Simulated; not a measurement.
input.yaml

```yaml
crystal:
  lattice:
    - [2.8157336861, 0.0, 0.0]
    - [-1.407866843, 2.4384969025, 0.0]
    - [0.0, 0.0, 3.98156816]
  atoms:
    - { symbol: Li, position: [0.0, 0.0, 0.5] }
    - { symbol: Pt, position: [0.6666666667, 0.3333333333, 0.0] }
basis:
  ecutwfc: 420
kpoints:
  mp_grid: { grid: [18, 18, 10] }
hamiltonian:
  xc: pbe
scf:
  occupations: { method: gaussian, width: 0.1 }
output:
  forces: true
  stress: true
  eigenvalues: true
  write_density: true
  write_potential: true
  elf: true
  volumetric_format: npy
```

Launched with
```bash
dft run input.yaml --threads 1 --pin off --max-ram 1331MiB --backend cpu --events-out ev --progress --plain --runs-dir out
```

Level of theory: DFT PBE, scalar-relativistic, plane waves, PAW.

Abridged output (iterations and final results):

```
SCF iter   1: F=—  HF=-12728.868035 eV  |F-HF|=—  |Δ(HF+E_count)|=         —  Δρ=3.28e-3  dr2=9.39e-4  ethr=1.77e-3  ⟨swp⟩=5.0  Hψ=15449  notcnv=0
SCF iter   2: F=—  HF=-12728.869105 eV  |F-HF|=—  |Δ(HF+E_count)|=   1.07e-3  Δρ=1.88e-3  dr2=5.05e-4  ethr=4.47e-6  ⟨swp⟩=2.0  Hψ=6290  notcnv=0
SCF iter   3: F=—  HF=-12728.869174 eV  |F-HF|=—  |Δ(HF+E_count)|=   6.90e-5  Δρ=2.61e-4  dr2=1.09e-5  ethr=2.41e-6  ⟨swp⟩=2.2  Hψ=4198  notcnv=0
SCF iter   4: F=—  HF=-12728.869184 eV  |F-HF|=—  |Δ(HF+E_count)|=   1.01e-5  Δρ=8.26e-5  dr2=2.33e-6  ethr=5.18e-8  ⟨swp⟩=2.1  Hψ=5381  notcnv=0
SCF iter   5: F=-12728.869184 eV  HF=-12728.869184 eV  |F-HF|=1.69e-8  |Δ(HF+E_count)|=   2.73e-7  Δρ=1.07e-5  dr2=3.01e-8  ethr=1.11e-8  ⟨swp⟩=2.3  Hψ=4318  notcnv=0
SCF iter   6: F=-12728.869184 eV  HF=-12728.869184 eV  |F-HF|=3.64e-12  |Δ(HF+E_count)|=   8.40e-9  Δρ=3.19e-6  dr2=7.94e-10  ethr=1.43e-10  ⟨swp⟩=5.7  Hψ=17836  notcnv=0
SCF 1 converged in 6 iterations: F = -12728.869184 eV  dr2 = 7.94e-10
SCF converged after 6 iterations
Free energy (F): -12728.869184 eV
Harris-Foulkes:  -12728.869184 eV  (|F-HF|=3.64e-12)
Internal energy: -12728.864908 eV  (E = F + TS)
E sigma→0 (E₀):  -12728.867046 eV
Entropy (-TS):   -0.004276 eV (-2.138 meV/atom)
Fermi energy:    13.805701 eV
--- Per-component energies (eV) ---
  E_band       = -344.330006
  E_kinetic    = 661.572933
  E_local      = -2309.896448  (includes V_loc(G=0)·N_el)
  E_nonlocal   = 166.595355
  E_hartree    = 878.542736
  E_xc         = -273.291946
  E_vxc        = -317.621163  (∫ρ·V_xc dr)
  E_paw        = -9475.345361  (= ΣΔE_a)
  E_vpaw       = -302.065825  (= ΣTr[D̂ρ^β])
  E_aug_tail   = 0.000241  (compensation charges beyond the density's cutoff)
  E_ewald      = -2377.042416
  E_smearing   = -0.004276  (= −TS)
--- Forces (eV/Å), atoms counted from 1 ---
  atom   1  Li     0.00000000     0.00000000     0.00000000
  atom   2  Pt     0.00000000     0.00000000     0.00000000
--- Stress (GPa, compression-positive) ---
       -4.106896       0.000000       0.000000
        0.000000      -4.106896       0.000000
        0.000000       0.000000       7.976687
  P = ⅓ Tr σ = -0.0790 GPa (-0.790 kbar)
--- Band table (eV; the first three rows and the last of 222) ---
  k-point 0: bands = ["-84.2241", "-38.3614", "-38.3614", "-38.3283", "-31.4941", "6.0194", "9.4582", "10.7977", "10.7977", "12.8461", "12.8461", "15.2102", "22.5843", "29.4383", "29.6004"]
  k-point 1: bands = ["-84.2241", "-38.3614", "-38.3614", "-38.3288", "-31.4934", "6.0505", "9.5202", "10.8004", "10.8004", "12.8349", "12.8349", "14.8988", "22.9910", "29.3791", "29.6285"]
  k-point 2: bands = ["-84.2241", "-38.3614", "-38.3614", "-38.3301", "-31.4918", "6.1319", "9.7144", "10.8076", "10.8076", "12.8060", "12.8060", "14.1323", "24.0340", "29.2420", "29.6503"]
  k-point 221: bands = ["-84.2040", "-38.5767", "-38.5753", "-38.2867", "-31.4561", "9.9780", "10.3340", "10.4712", "10.6533", "12.1936", "16.5463", "18.6305", "20.1508", "20.2486", "21.1296"]
```

Self-consistency was reached.

Spin–orbit coupling is left out, which can shift energies with elements as heavy as these.

Cost: the PBE single point behind this (2 atoms in its input) took 19 s (wall time) on one thread (processor not recorded). The program was a development build.
